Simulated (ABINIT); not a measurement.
A run of ABINIT 10.8.3 (patched build) is set up as follows.

run.abi

```
pp_dirpath "./"
pseudos "W.GGA_PBE-JTH.xml, Al.GGA_PBE-JTH.xml, B.GGA_PBE-JTH.xml"

acell 7.1409417232 7.1409417232 3.10444525 Angstrom
rprim
     0.2244774474    -0.9744792843     0.0000000000
     0.2244774474     0.9744792843     0.0000000000
     0.0000000000     0.0000000000     1.0000000000
ntypat 3
znucl 74 13 5
natom 6
typat 1 1 2 2 3 3
xcart
     3.0605157472   -10.8514366408     1.4655466443
     3.0650474212    10.8117235297     4.3367541773
     3.0725658805     5.2016022438     4.4539561390
     3.0292817291    -5.1788921303     1.4531154221
     2.9487354637     0.9429759866     4.4451387125
     2.9744593782    -0.8314373747     1.5709979038
chkprim 0
chksymtnons 0
tolsym 1.0e-6

ecut 16.0
pawecutdg 32.0
pawxcdev 0

kptopt 1
ngkpt 9 9 9
nshiftk 1
shiftk 0.0 0.0 0.0

ixc 11

nband 24
occopt 3
tsmear 0.00183747

nstep 100
tolvrs 1.0e-9

iomode 3
prtwf 0
prtden 0
prteig 0
prtebands 0
enunit 2
```

Potentials or basis: JTH PAW PBE v2.0.

Run with:

```sh
$ mpirun --bind-to none -np 4 abinit run.abi > log 2>&1
```

**Question.** What does it give for the band gap on the k mesh?

**Answer.** None (metal or under the smearing width).

**Question.** Estimate the pressure.

**Answer.** 5.8 GPa.

**Question.** What does it give for the largest force?

**Answer.** 1.298 eV/Å.

Forces in eV/Å, atoms in the order of the input:
```
W   -0.537  1.174  0.141
W   -0.505 -0.423  0.864
Al  -0.138  0.519 -0.269
Al   0.155 -0.462  0.058
B    0.553 -0.344  0.070
B    0.472 -0.463 -0.865
```

Caveat: the atomic spheres overlap. Spin-orbit coupling is left out, which matters for the levels of W.

A run of the PBE single point behind this (6 atoms in its input) took 3.7 min of wall time on 4 MPI ranks of Arm Neoverse V2. The host was shared with other jobs, which can slow a run.
